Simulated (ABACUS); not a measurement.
# Nb3Au (Pm-3n) in ABACUS: further runs

One crystal, Nb3Au, is run at these levels: PBE; tasks: single point.

Program: ABACUS 3.10.1. These are calculated values, not measurements. Logs are shortened: lines on timing, memory, paths and dates and some standing lists are left out, and cuts for length are marked.

## (1) The undisturbed crystal

The structure is cubic, space group Pm-3n (No. 223). The conventional cell has a = 5.215 Å, b = 5.215 Å, c = 5.215 Å, α = 90.00°, β = 90.00°, γ = 90.00°. Around Au (site symmetry m-3) lie 12 Nb at 2.92 Å. Around Nb (site symmetry -4m2) lie 2 Nb at 2.61 Å and 4 Au at 2.92 Å.

## (2) Single point, PBE (cell strained by -0.06 along c)

run_abacus.py reads:

```python
"""ABACUS run from a structure file: ASE reads it, the script writes STRU, KPT and INPUT."""
import re
import subprocess
import spglib
from ase import Atoms
from ase.io import read
from ase.units import Bohr

atoms = read("Nb3Au.cif")
cell, frac, numbers = spglib.standardize_cell((atoms.cell[:], atoms.get_scaled_positions(), atoms.numbers), to_primitive=True, symprec=1e-4)
atoms = Atoms(numbers=numbers, cell=cell, scaled_positions=frac, pbc=True)  # the primitive cell
atoms = atoms[(-atoms.numbers).argsort(kind="stable")]  # ABACUS lists atoms element by element
pseudo = {'Au': 'Au.upf', 'Nb': 'Nb.upf'}
orbital = {'Au': 'Au_confined-atom_7au_3s2p2d1f.orb', 'Nb': 'Nb_confined-atom_7au_3s2p2d1f.orb'}
magmoms = None
kmesh = [4, 4, 4]
params = {
    'suffix': 'Nb3Au',
    'calculation': 'scf',
    'basis_type': 'lcao',
    'pseudo_dir': './',
    'orbital_dir': './',
    'symmetry': 1,
    'dft_functional': 'pbe',
    'ecutwfc': 100,
    'pseudo_rcut': 7,
    'nspin': 1,
    'nbands': 70,
    'ks_solver': 'genelpa',
    'smearing_method': 'fd',
    'smearing_sigma': 0.00367493,
    'scf_thr': 1e-07,
    'scf_nmax': 100,
    'mixing_type': 'broyden',
    'mixing_beta': 0.7,
    'cal_force': 1,
    'cal_stress': 1,
    'out_mul': 1,
}

symbols = atoms.get_chemical_symbols()
elements = list(dict.fromkeys(symbols))
lines = ["ATOMIC_SPECIES"] + [f"{e} {atoms.get_masses()[symbols.index(e)]:.4f} {pseudo[e]}" for e in elements]
if orbital:
    lines += ["", "NUMERICAL_ORBITAL"] + [orbital[e] for e in elements]
lines += ["", "LATTICE_CONSTANT", f"{1 / Bohr:.10f}", "", "LATTICE_VECTORS"]
lines += [" ".join(f"{x:.10f}" for x in v) for v in atoms.cell]
lines += ["", "ATOMIC_POSITIONS", "Direct"]
for e in elements:
    lines += ["", e, "0.0", str(symbols.count(e))]
    for i, p in enumerate(atoms.get_scaled_positions(wrap=False)):
        if symbols[i] == e:
            mag = "" if magmoms is None else " mag " + " ".join(str(x) for x in (magmoms[i] if isinstance(magmoms[i], list) else [magmoms[i]]))
            lines.append(" ".join(f"{x:.10f}" for x in p) + " 1 1 1" + mag)
open("STRU", "w").write("\n".join(lines) + "\n")
open("KPT", "w").write("K_POINTS\n0\nGamma\n%d %d %d 0 0 0\n" % tuple(kmesh))
open("INPUT", "w").write("INPUT_PARAMETERS\n" + "".join(f"{k:<20s}{v}\n" for k, v in params.items()))

done = subprocess.run(['mpirun', '-np', '4', 'abacus'])
if done.returncode:
    raise SystemExit(done.returncode)
log = open("OUT.Nb3Au/running_scf.log").read()
print("final energy (eV):", re.findall(r"FINAL_ETOT_IS (\S+)", log))
```

Nb3Au.cif reads:

```cif
data_Nb3Au
_cell_length_a 5.21500000
_cell_length_b 5.21500000
_cell_length_c 4.90210000
_cell_angle_alpha 90.00000000
_cell_angle_beta 90.00000000
_cell_angle_gamma 90.00000000
_space_group_name_H-M_alt 'P4_2/mmc'
_space_group_name_Hall '-P 4c 2'
_space_group_IT_number 131
loop_
_space_group_symop_operation_xyz
'x,y,z'
'-x,-y,-z'
'-y,x,z+1/2'
'y,-x,-z+1/2'
'-x,-y,z'
'x,y,-z'
'y,-x,z+1/2'
'-y,x,-z+1/2'
'x,-y,-z'
'-x,y,z'
'-y,-x,-z+1/2'
'y,x,z+1/2'
'-x,y,-z'
'x,-y,z'
'y,x,-z+1/2'
'-y,-x,z+1/2'
loop_
_atom_site_label
_atom_site_type_symbol
_atom_site_symmetry_multiplicity
_atom_site_Wyckoff_symbol
_atom_site_fract_x
_atom_site_fract_y
_atom_site_fract_z
_atom_site_occupancy
Au1 Au 2 c 0.5000000000 0.0000000000 0.5000000000 1
Nb1 Nb 2 e 0.0000000000 0.0000000000 0.2500000000 1
Nb2 Nb 4 k 0.5000000000 0.7500000000 0.0000000000 1
```

Potentials or basis: PseudoDojo NC SR 0.4.1 PBE standard, DZP LCAO (the cutoffs set its grid).

Command:

```sh
OMP_NUM_THREADS=1 python run_abacus.py > log
```

running log:

```text
ABACUS v3.10.1

               Atomic-orbital Based Ab-initio Computation at UStc

 ------------------------------------------------------------------------------------

 READING GENERAL INFORMATION
                           global_out_dir = OUT.Nb3Au/
                           global_in_card = INPUT
                               pseudo_dir = ./
                              orbital_dir = ./
                                    DSIZE = 4
                                    GSIZE = 1

 READING UNITCELL INFORMATION
                                    ntype = 2
                  lattice constant (Bohr) = 1.88973
              lattice constant (Angstrom) = 1

 READING ATOM TYPE 1
                               atom label = Au
                      L=0, number of zeta = 3
                      L=1, number of zeta = 2
                      L=2, number of zeta = 2
                      L=3, number of zeta = 1
             number of atom for this type = 2

 READING ATOM TYPE 2
                               atom label = Nb
                      L=0, number of zeta = 3
                      L=1, number of zeta = 2
                      L=2, number of zeta = 2
                      L=3, number of zeta = 1
             number of atom for this type = 6

                        TOTAL ATOM NUMBER = 8
DIRECT COORDINATES
    atom                   x                   y                   z     mag                  vx                  vy                  vz
taud_Au1            0.5000000000        0.0000000000        0.5000000000  0.0000        0.0000000000        0.0000000000        0.0000000000
taud_Au2            0.0000000000        0.5000000000        0.0000000000  0.0000        0.0000000000        0.0000000000        0.0000000000
taud_Nb1            0.0000000000        0.0000000000        0.2500000000  0.0000        0.0000000000        0.0000000000        0.0000000000
taud_Nb2            0.0000000000        0.0000000000        0.7500000000  0.0000        0.0000000000        0.0000000000        0.0000000000
taud_Nb3            0.5000000000        0.7500000000        0.0000000000  0.0000        0.0000000000        0.0000000000        0.0000000000
taud_Nb4            0.5000000000        0.2500000000        0.0000000000  0.0000        0.0000000000        0.0000000000        0.0000000000
taud_Nb5            0.2500000000        0.5000000000        0.5000000000  0.0000        0.0000000000        0.0000000000        0.0000000000
taud_Nb6            0.7500000000        0.5000000000        0.5000000000  0.0000        0.0000000000        0.0000000000        0.0000000000

                          Volume (Bohr^3) = 899.679
                             Volume (A^3) = 133.318

 Lattice vectors: (Cartesian coordinate: in unit of a_0)
               +5.215                  +0                  +0
                   +0              +5.215                  +0
                   +0                  +0             +4.9021
 Reciprocal vectors: (Cartesian coordinate: in unit of 2 pi/a_0)
[... 218 lines left out ...]
                 big cell numbers in grid = [ 16, 16, 20 ]
             meshcell numbers in big cell = [ 4, 4, 3 ]
                        extended fft grid = [ 12, 12, 16 ]
                dimension of extened grid = [ 41, 41, 53 ]
                            UnitCellTotal = 27
              Atom number in sub-FFT-grid = 8
    Local orbitals number in sub-FFT-grid = 208
                                ParaV.nnr = 156832
                                 init_chg = atomic

 LCAO ALGORITHM --------------- ION=   1  ELEC=   1--------------------------------

 Density error is 0.0900335235703
----------------------------------------------------------
     Energy           Rydberg                 eV
----------------------------------------------------------
 E_KohnSham     -1339.6521639315     -18226.9027674984
 E_Harris       -1367.1237231408     -18600.6725056887
 E_Fermi        1.5677190264         21.3299116220
----------------------------------------------------------
[... 113 lines left out ...]
 Density error is 1.96816541281e-08
----------------------------------------------------------
     Energy           Rydberg                 eV
----------------------------------------------------------
 E_KohnSham     -1340.2030395954     -18234.3978154175
 E_KS(sigma->0) -1340.2003004279     -18234.3605471318
 E_Harris       -1340.2030443077     -18234.3978795307
 E_band         -51.1785750640       -696.3202363917
 E_one_elec     -260.4737592021      -3543.9273046283
 E_Hartree      201.6405092205       2743.4598730207
 E_xc           -261.4275717905      -3556.9045906544
 E_Ewald        -1019.9367394884     -13876.9512565842
 E_entropy(-TS) -0.0054783350        -0.0745365714
 E_descf        0.0000000000         0.0000000000
 E_exx          0.0000000000         0.0000000000
 E_Fermi        1.5139326965         20.5981110612
----------------------------------------------------------

 charge density convergence is achieved
 final etot is -18234.397815 eV
 EFERMI = 20.598111061 eV

 STATE ENERGY(eV) AND OCCUPATIONS    NSPIN == 1
 1/18 kpoint (Cartesian) = 0.0000 0.0000 0.0000 (3822 pws)
       1       -86.4039      0.0312500
       2       -86.4039      0.0312500
       3       -37.7247      0.0312500
       4       -37.7240      0.0312500
       5       -37.6882      0.0312500
       6       -37.6882      0.0312500
[... 422 lines left out ...]
      69        23.7768    7.66979e-30
      70        23.7768    7.66979e-30

[... levels at 12 further k points ...]

 correction force for each atom along direction 1 is 1.94688e-14
 correction force for each atom along direction 2 is 2.53083e-14
 correction force for each atom along direction 3 is -9.57307e-15
------------------------------------------------------------------------------------------
 TOTAL-FORCE (eV/Angstrom)
------------------------------------------------------------------------------------------
                       Au1         0.0000000000         0.0000000000         0.0000000000
                       Au2         0.0000000000         0.0000000000         0.0000000000
                       Nb1         0.0000000000         0.0000000000         0.0000000000
                       Nb2         0.0000000000         0.0000000000         0.0000000000
                       Nb3         0.0000000000        -0.3940836889         0.0000000000
                       Nb4         0.0000000000         0.3940836889         0.0000000000
                       Nb5         0.3940836889         0.0000000000         0.0000000000
                       Nb6        -0.3940836889         0.0000000000         0.0000000000
------------------------------------------------------------------------------------------

----------------------------------------------------------------
 TOTAL-STRESS (KBAR)
----------------------------------------------------------------
        95.3789526867        -0.0000000000         0.0000000000
         0.0000000000        95.3789526867         0.0000000000
         0.0000000000         0.0000000000       309.3708073134
----------------------------------------------------------------
 TOTAL-PRESSURE: 166.709571 KBAR

 --------------------------------------------
 !FINAL_ETOT_IS -18234.3978154174510564 eV
 --------------------------------------------
```

Run time: 15 s. Hardware: 4 MPI ranks of Intel Xeon 6975P-C (Granite Rapids), shared host; peak memory 0.68 GiB.

Results:

```
Free energy            : -18234.3978 eV
Pressure               : 16.7 GPa
Largest force          : 0.394 eV/Å
Band gap on the k mesh : none (metal or under the smearing width)
Mulliken charges       : Au -0.22, -0.24; Nb +0.07, +0.09 e
```

Forces in eV/Å, atoms in the order of the input:
```
Au   0.000  0.000  0.000
Au   0.000  0.000  0.000
Nb   0.000  0.000  0.000
Nb   0.000  0.000  0.000
Nb   0.000 -0.394  0.000
Nb   0.000  0.394  0.000
Nb   0.394  0.000  0.000
Nb  -0.394  0.000  0.000
```

Caveat: the atomic orbitals were generated for these runs and aren't a published set; Mulliken charges move with the basis; the basis of atomic orbitals isn't converged, which shifts pressures, moduli and gaps. Spin-orbit coupling is left out, which matters for the levels of Au.

## (3) Single point, PBE (cell strained by -0.03 along c)

run_abacus.py is that of step 2.

Nb3Au.cif, as its differences from that of step 2:

```diff
@@ -3,3 +3,3 @@
 _cell_length_b 5.21500000
-_cell_length_c 4.90210000
+_cell_length_c 5.05855000
 _cell_angle_alpha 90.00000000
```

Potentials or basis: PseudoDojo NC SR 0.4.1 PBE standard, DZP LCAO (the cutoffs set its grid).

Command:

```sh
OMP_NUM_THREADS=1 python run_abacus.py > log
```

It took 15 s on 4 MPI ranks of Intel Xeon 6975P-C (Granite Rapids), shared host; peak memory 0.64 GiB.

It converged, with:

```
Free energy            : -18235.0007 eV
Pressure               : 8.5 GPa
Largest force          : 0.170 eV/Å
Band gap on the k mesh : none (metal or under the smearing width)
Mulliken charges       : Au -0.21, -0.22; Nb +0.07, +0.05, +0.09 e
```

Forces in eV/Å, atoms in the order of the input:
```
Au   0.000  0.000  0.000
Au   0.000  0.000  0.000
Nb   0.000  0.000  0.000
Nb   0.000  0.000  0.000
Nb   0.000 -0.170  0.000
Nb   0.000  0.170  0.000
Nb   0.170  0.000  0.000
Nb  -0.170  0.000  0.000
```

Stress tensor (GPa, compression positive):
```
 5.30  0.00  0.00
 0.00  5.30  0.00
 0.00  0.00 14.97
```

Levels at points of the mesh, in eV from the Fermi level:
| k point | band 54 | band 55 | band 56 | band 57 | band 58 | band 59 | band 60 | band 61 | band 62 | band 63 |
| --- | --- | --- | --- | --- | --- | --- | --- | --- | --- | --- |
| (0.00, 0.00, 0.00) | -1.78 | -1.26 | -1.26 | -0.94 | 0.04 | 0.06 | 0.13 | 0.22 | 0.22 | 2.26 |
| (0.50, 0.00, 0.00) | -0.66 | -0.59 | -0.55 | -0.50 | -0.44 | -0.41 | -0.31 | 0.17 | 0.25 | 1.86 |
| (0.50, 0.50, 0.00) | -1.27 | -1.25 | -0.59 | -0.16 | -0.16 | 0.77 | 0.77 | 1.08 | 1.29 | 1.36 |
| (0.00, 0.00, 0.50) | -0.66 | -0.61 | -0.61 | -0.46 | -0.46 | -0.32 | -0.32 | 0.42 | 0.42 | 1.92 |
| (0.50, 0.00, 0.50) | -1.34 | -1.09 | -0.61 | -0.15 | -0.08 | 0.80 | 0.90 | 1.02 | 1.18 | 1.19 |
| (0.50, 0.50, 0.50) | -1.27 | -1.12 | -1.12 | 0.55 | 0.55 | 0.66 | 0.66 | 0.74 | 0.74 | 1.11 |

Caveat: the atomic orbitals were generated for these runs and aren't a published set; Mulliken charges move with the basis; the basis of atomic orbitals isn't converged, which shifts pressures, moduli and gaps. Spin-orbit coupling is left out, which matters for the levels of Au.
